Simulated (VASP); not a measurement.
# Al2O3 (R3m) in VASP: notebook

Aim: see how the results for Al2O3 move with the level of theory and the settings. Levels: LDA, r2SCAN, TB-mBJ. Tasks: core levels, phonons, band structure.

Program: VASP 6.6.1. These are calculated values, not measurements. Logs are shortened: lines on timing, memory, paths and dates and some standing lists are left out, and cuts for length are marked.

### Step 1. The structure

The structure is trigonal, space group R3m (No. 160). The conventional cell has a = 3.002 Å, b = 3.002 Å, c = 17.300 Å, α = 90.00°, β = 90.00°, γ = 120.00°. Al (site symmetry 3m) is surrounded by 5 O at 1.73 to 1.96 Å. Al (site symmetry 3m) has 6 O at 1.96 to 1.98 Å as nearest neighbours. Around O (site symmetry 3m) lie 4 Al at 1.96 Å. O (site symmetry 3m) is surrounded by 4 Al at 1.92 to 1.98 Å. O (site symmetry 3m) is surrounded by 3 Al at 1.73 Å.

Measurements of this composition are mostly on another form, of space group No. 167.

### Step 2. Core levels, LDA

File INCAR:

```
SYSTEM = Al2O3
PREC = Accurate
ENCUT = 520
EDIFF = 1E-6
ISMEAR = 0
SIGMA = 0.02
LREAL = .False.
LASPH = .True.
NELM = 60
ALGO = Fast
ISIF = 2
LWAVE = .False.
LCHARG = .False.
GGA = CA
ICORELEVEL = 1
```

File KPOINTS:

```
Automatic mesh
0
Gamma
  10 10 10
  0 0 0
```

File POSCAR:

```
Al2O3
1.0
    1.5008432480      0.8665122532      5.7667137800
   -1.5008432480      0.8665122532      5.7667137800
    0.0000000000     -1.7330245065      5.7667137800
Al O
2 3
Direct
    0.3067396100      0.3067396100      0.3067396100
    0.8070612800      0.8070612800      0.8070612800
    0.1934948100      0.1934948100      0.1934948100
    0.4178758700      0.4178758700      0.4178758700
    0.9718274100      0.9718274100      0.9718274100
```

Potentials or basis: VASP PAW LDA potentials, release 64 (Al, O).

Started as:

```
$ cat potpaw_LDA.64/Al/POTCAR potpaw_LDA.64/O/POTCAR > POTCAR
$ mpirun -np 1 vasp_std > vasp.out
```

OUTCAR:

```text
SYSTEM = Al2O3
   PREC = Accurate
   ENCUT = 520
   EDIFF = 1E-6
   ISMEAR = 0
   LREAL = .False.
   LASPH = .True.
   NELM = 60
   ISIF = 2
   GGA = CA

 ion  position               nearest neighbor table
   1  0.307  0.307  0.307-   5 1.73   5 1.73   5 1.73   4 1.92   3 1.96   2 3.36   2 3.36   2 3.36

   2  0.807  0.807  0.807-   3 1.96   3 1.96   3 1.96   4 1.98   4 1.98   4 1.98   1 3.36   1 3.36
                             1 3.36
   3  0.193  0.193  0.193-   1 1.96   2 1.96   2 1.96   2 1.96
   4  0.418  0.418  0.418-   1 1.92   2 1.98   2 1.98   2 1.98
   5  0.972  0.972  0.972-   1 1.73   1 1.73   1 1.73

  LATTYP: Found a trigonal (rhomboedric) cell.
 ALAT       =     6.0214916558
 COS(alpha) =     0.8757511181

  Lattice vectors:

 A1 = (   1.5008432480,   0.8665122532,   5.7667137800)
 A2 = (  -1.5008432480,   0.8665122532,   5.7667137800)
 A3 = (   0.0000000000,  -1.7330245065,   5.7667137800)

Analysis of symmetry for initial positions (statically):
=====================================================================
 Subroutine PRICEL returns:
 Original cell was already a primitive cell.

 Routine SETGRP: Setting up the symmetry group for a
 trigonal (rhombohedral) supercell.

 Subroutine GETGRP returns: Found  6 space group operations
 (whereof  6 operations were pure point group operations)
 out of a pool of 12 trial point group operations.

The static configuration has the point symmetry C_3v.

Analysis of symmetry for dynamics (positions and initial velocities):
=====================================================================
 Subroutine PRICEL returns:
 Original cell was already a primitive cell.

 Routine SETGRP: Setting up the symmetry group for a
 trigonal (rhombohedral) supercell.

 Subroutine GETGRP returns: Found  6 space group operations
 (whereof  6 operations were pure point group operations)
 out of a pool of 12 trial point group operations.

The dynamic configuration has the point symmetry C_3v.

 Subroutine INISYM returns: Found  6 space group operations
 (whereof  6 operations are pure point group operations),
 and found     1 'primitive' translations

----------------------------------------------------------------------------------------

                                     Primitive cell

  volume of cell :      44.9976

  direct lattice vectors                    reciprocal lattice vectors
     1.500843248  0.866512253  5.766713780     0.333146050  0.192341962  0.057802996
    -1.500843248  0.866512253  5.766713780    -0.333146050  0.192341962  0.057802996
     0.000000000 -1.733024507  5.766713780     0.000000000 -0.384683923  0.057802996

  length of vectors
     6.021491656  6.021491656  6.021491656     0.389002452  0.389002452  0.389002452

  position of ions in fractional coordinates (direct lattice)
     0.306739610  0.306739610  0.306739610
     0.807061280  0.807061280  0.807061280
     0.193494810  0.193494810  0.193494810
     0.417875870  0.417875870  0.417875870
     0.971827410  0.971827410  0.971827410

  ion indices of the primitive-cell ions
   primitive index   ion index
                 1           1
                 2           2
                 3           3
                 4           4
                 5           5

----------------------------------------------------------------------------------------

 KPOINTS: Automatic mesh

Automatic generation of k-mesh.
 Grid dimensions read from file:
 generate k-points for:   10   10   10

 Generating k-lattice:

  Cartesian coordinates                     Fractional coordinates (reciprocal lattice)
     0.033314605  0.019234196  0.005780300     0.100000000  0.000000000  0.000000000
    -0.033314605  0.019234196  0.005780300     0.000000000  0.100000000  0.000000000
     0.000000000 -0.038468392  0.005780300     0.000000000  0.000000000  0.100000000

  Length of vectors
     0.038900245  0.038900245  0.038900245

  Shift w.r.t. Gamma in fractional coordinates (k-lattice)
     0.000000000  0.000000000  0.000000000

 Subroutine IBZKPT returns following result:
 ===========================================

 Found    116 irreducible k-points:

 Following reciprocal coordinates:
            Coordinates               Weight
  0.000000  0.000000  0.000000      1.000000
  0.100000  0.000000  0.000000      6.000000
  0.200000  0.000000  0.000000      6.000000
  0.300000 -0.000000  0.000000      6.000000
  0.400000 -0.000000  0.000000      6.000000
  0.500000 -0.000000  0.000000      3.000000
[... 16 lines left out ...]
  0.300000  0.300000  0.000000      6.000000
  0.400000  0.300000  0.000000     12.000000
 [... further k-points ...]
   k-points           NKPTS =    116   k-points in BZ     NKDIM =    116   number of bands    NBANDS=     16
   number of dos      NEDOS =    301   number of ions     NIONS =      5
   total plane-waves  NPLWV = 110592
   dimension x,y,z NGX =    48 NGY =   48 NGZ =   48
   dimension x,y,z NGXF=    96 NGYF=   96 NGZF=   96
   ions per type =               2   3
   NGX,Y,Z   is equivalent  to a cutoff of  13.25, 13.25, 13.25 a.u.
   NGXF,Y,Z  is equivalent  to a cutoff of  26.50, 26.50, 26.50 a.u.
 SYSTEM =  Al2O3
   PREC   = accura    normal or accurate (medium, high low for compatibility)
   ISTART =      0    job   : 0-new  1-cont  2-samecut
   ICHARG =      2    charge: 1-file 2-atom 10-const
   ISPIN  =      1    spin polarized calculation?
   LNONCOLLINEAR =      F non collinear calculations
   LSORBIT =      F    spin-orbit coupling
   LASPH  =      T    aspherical Exc in radial PAW
   ENCUT  =  520.0 eV  38.22 Ry    6.18 a.u.  11.20 11.20 11.20*2*pi/ulx,y,z
   NELM   =     60;   NELMIN=  2; NELMDL= -5     # of ELM steps
   EDIFF  = 0.1E-05   stopping-criterion for ELM
   LREAL  =      F    real-space projection
   EDIFFG = 0.1E-04   stopping-criterion for IOM
   NSW    =      0    number of steps for IOM
   IBRION =     -1    ionic relax: 0-MD 1-quasi-New 2-CG
   NFREE  =      0    steps in history (QN), initial steepest desc. (CG)
   ISIF   =      2    stress and relaxation
   ISYM   =      2    0-nonsym 1-usesym 2-fastsym
   POTIM  = 0.5000    time-step for ionic-motion
   TEBEG  =    0.0;   TEEND  =   0.0 temperature during run
   PSTRESS=    0.0 pullay stress
   NELECT =      24.0000    total number of electrons
   NUPDOWN=      -1.0000    fix difference up-down
   EMIN   =  10.00;   EMAX   =-10.00  energy-range for DOS
   EFERMI =   0.00;   METHOD = LEGACY
   ISMEAR =     0;   SIGMA  =   0.02  broadening in eV -4-tet -1-fermi 0-gaus
   EFERMI_NEDOS =   21; number of points for ismear=-14 and -15
   IALGO  =     68    algorithm
   IMIX   =      4    mixing-type and parameters
     AMIX     =   0.40;   BMIX     =  1.00
     AMIX_MAG =   1.60;   BMIX_MAG =  1.00
  volume/ion in A,a.u.               =       9.00        60.73
  Fermi-wavevector in a.u.,A,eV,Ry     =   1.327645  2.508886 23.982196  1.762642
  Thomas-Fermi vector in A             =   2.456942
   LORBIT       =      0    0 simple, 1 ext, 2 COOP (PROOUT), +10 PAW based schemes
   GGA     = CA    functional components
   LHFCALC =     F    Hartree Fock is set to
   AEXX    =    0.0000 exact exchange contribution
   IVDW    =     0    specifies the selected vdW correction
   LEPSILON=     F    determine dielectric tensor
   LRPA    =     F    only Hartree local field effects (RPA)
 non-spin polarized calculation
 RMM-DIIS sequential band-by-band and
 Gauss-broadening in eV      SIGMA  =   0.02
  energy-cutoff  :      520.00
  volume of cell :       45.00
 maximum number of plane-waves:      1236
 NGX is ok and might be reduce to    48
   NGX = 23   NGY = 23   NGZ = 23

 number of electron      24.0000000 magnetization

 Free energy of the ion-electron system (eV)
  ---------------------------------------------------
  ext. energy  EPLUGINS =         0.00000000
  ---------------------------------------------------
  free energy    TOTEN  =       -40.95962919 eV

  energy without entropy =      -40.95962919  energy(sigma->0) =      -40.95962919

 the core state eigenenergies are
   1-  1s  -1488.4228  2s    -93.9347  2p    -56.2078
   2-  1s  -1489.4487  2s    -94.3668  2p    -56.6696
   3-  1s   -493.4882
   4-  1s   -493.5105
   5-  1s   -493.8675

 E-fermi :   6.1864     XC(G=0): -11.8385

 val. band max:        6.0266871517   @ k =   0.0000   0.0000   0.0000
 cond. band min:      10.2470292768   @ k =   0.0000   0.0000   0.0000
 fundamental gap:      4.2203421251
 Fermi energy:         6.1863641506

 k-point     1 :       0.0000    0.0000    0.0000
  band No.  band energies     occupation
      1     -13.5914      2.00000
      2     -11.7849      2.00000
      3     -10.6145      2.00000
      4       0.9597      2.00000
      5       1.5142      2.00000
      6       2.1179      2.00000
[... 8 lines left out ...]
     15      13.7096      0.00000
     16      18.2451      0.00000

 k-point     2 :       0.1000    0.0000    0.0000
  band No.  band energies     occupation
      1     -13.4839      2.00000
      2     -11.7256      2.00000
      3     -10.5690      2.00000
      4       0.6832      2.00000
      5       1.4348      2.00000
      6       2.0528      2.00000
[... 8 lines left out ...]
     15      13.9929      0.00000
     16      17.8705      0.00000

 k-point     3 :       0.2000    0.0000    0.0000
  band No.  band energies     occupation
      1     -13.1828      2.00000
      2     -11.5608      2.00000
      3     -10.4631      2.00000
      4       0.0499      2.00000
      5       1.1137      2.00000
      6       1.8901      2.00000
[... 8 lines left out ...]
     15      14.8252      0.00000
     16      17.2369      0.00000

 k-point     4 :       0.3000   -0.0000    0.0000
  band No.  band energies     occupation
      1     -12.7599      2.00000
      2     -11.3282      2.00000
      3     -10.3776      2.00000
      4      -0.6906      2.00000
      5       0.6642      2.00000
      6       1.5899      2.00000
[... 8 lines left out ...]
     15      15.3397      0.00000
     16      17.2435      0.00000

 k-point     5 :       0.4000   -0.0000    0.0000
  band No.  band energies     occupation
      1     -12.3580      2.00000
      2     -11.0857      2.00000
      3     -10.3933      2.00000
      4      -1.2761      2.00000
      5       0.2999      2.00000
      6       1.0354      2.00000
[... 8 lines left out ...]
     15      15.4374      0.00000
     16      17.3692      0.00000

 k-point     6 :       0.5000   -0.0000    0.0000
  band No.  band energies     occupation
      1     -12.1846      2.00000
      2     -10.9526      2.00000
      3     -10.4531      2.00000
      4      -1.4973      2.00000
      5       0.1758      2.00000
      6       0.7946      2.00000
[... 8 lines left out ...]
     15      15.4414      0.00000
     16      17.3871      0.00000
[... 96 lines left out ...]
 k-point    12 :      -0.4000    0.1000   -0.0000
  band No.  band energies     occupation
      1     -12.1971      2.00000
      2     -10.9615      2.00000
      3     -10.4301      2.00000
      4      -1.3465      2.00000
      5       0.1654      2.00000
      6       0.8253      2.00000
[... 8 lines left out ...]
     15      15.7027      0.00000
     16      17.1830      0.00000

 k-point    13 :      -0.3000    0.1000   -0.0000
  band No.  band energies     occupation
      1     -12.5018      2.00000
      2     -11.1570      2.00000
      3     -10.3734      2.00000
      4      -0.9719      2.00000
      5       0.3946      2.00000
      6       0.9529      2.00000
[... 8 lines left out ...]
     15      15.5103      0.00000
     16      17.2456      0.00000

 k-point    14 :      -0.2000    0.1000   -0.0000
  band No.  band energies     occupation
      1     -12.9237      2.00000
      2     -11.3871      2.00000
      3     -10.4154      2.00000
      4      -0.3649      2.00000
      5       0.8269      2.00000
      6       1.3133      2.00000
[... 8 lines left out ...]
     15      15.2480      0.00000
     16      16.9364      0.00000

 k-point    15 :      -0.1000    0.1000    0.0000
  band No.  band energies     occupation
      1     -13.2849      2.00000
      2     -11.5929      2.00000
      3     -10.5095      2.00000
      4       0.2656      2.00000
      5       1.2147      2.00000
      6       1.7764      2.00000
[... 8 lines left out ...]
     15      14.5363      0.00000
     16      17.3473      0.00000

 k-point    16 :       0.2000    0.2000    0.0000

------------------------ aborting loop because EDIFF is reached ----------------------------------------

  FORCE on cell =-STRESS in cart. coord.  units (eV):
  Direction    XX          YY          ZZ          XY          YZ          ZX
  --------------------------------------------------------------------------------------
  -------------------------------------------------------------------------------------
  Total       -0.7075943     -0.7075943     -1.0937526      0.0000000      0.0000000      0.0000000
  in kB      -25.1944706    -25.1944706    -38.9439479      0.0000000      0.0000000      0.0000000
  external PRESSURE =     -29.7776297 kB  Pullay stress =       0.0000000 kB

 VOLUME and BASIS-vectors are now :
 -----------------------------------------------------------------------------
  energy-cutoff  :      520.00
  volume of cell :       45.00
      direct lattice vectors                 reciprocal lattice vectors
     1.500843248  0.866512253  5.766713780     0.333146050  0.192341962  0.057802996
    -1.500843248  0.866512253  5.766713780    -0.333146050  0.192341962  0.057802996
     0.000000000 -1.733024507  5.766713780     0.000000000 -0.384683923  0.057802996

 POSITION                                       TOTAL-FORCE (eV/Angst)
 -----------------------------------------------------------------------------------
      0.00000     -0.00000      5.30664         0.000000     -0.000000      0.002612
      0.00000     -0.00000     13.96227         0.000000      0.000000     -0.020291
      0.00000     -0.00000      3.34749         0.000000     -0.000000      0.006122
      0.00000     -0.00000      7.22931         0.000000     -0.000000      0.013502
      0.00000     -0.00000     16.81275         0.000000      0.000000     -0.001945
 -----------------------------------------------------------------------------------
    total drift:                                0.000000     -0.000000     -0.000118

  FREE ENERGIE OF THE ION-ELECTRON SYSTEM (eV)
  ---------------------------------------------------
  free  energy   TOTEN  =       -40.9596291906 eV

  energy  without entropy=      -40.9596291906  energy(sigma->0) =      -40.95962919
```

Run time: 2 min. Hardware: 1 thread of Intel Xeon 6975P-C (Granite Rapids), shared host; peak memory 0.27 GiB.

What came out:

| Property | Result |
| --- | --- |
| Free energy | -40.9596 eV |
| Pressure | -3.0 GPa |
| Largest force | 0.020 eV/Å |
| Band gap on the k mesh | 4.22 eV, direct |

Forces on the atoms (eV/Å):
```
Al   0.000  0.000  0.003
Al   0.000  0.000 -0.020
O    0.000  0.000  0.006
O    0.000  0.000  0.014
O    0.000  0.000 -0.002
```

Core levels (eV, on the scale of the bands):
```
atom                          levels
1 Al  1s -1488.4, 2s -93.9, 2p -56.2
2 Al  1s -1489.4, 2s -94.4, 2p -56.7
 3 O                       1s -493.5
 4 O                       1s -493.5
 5 O                       1s -493.9
```

(Continued in part 2 of 4.)
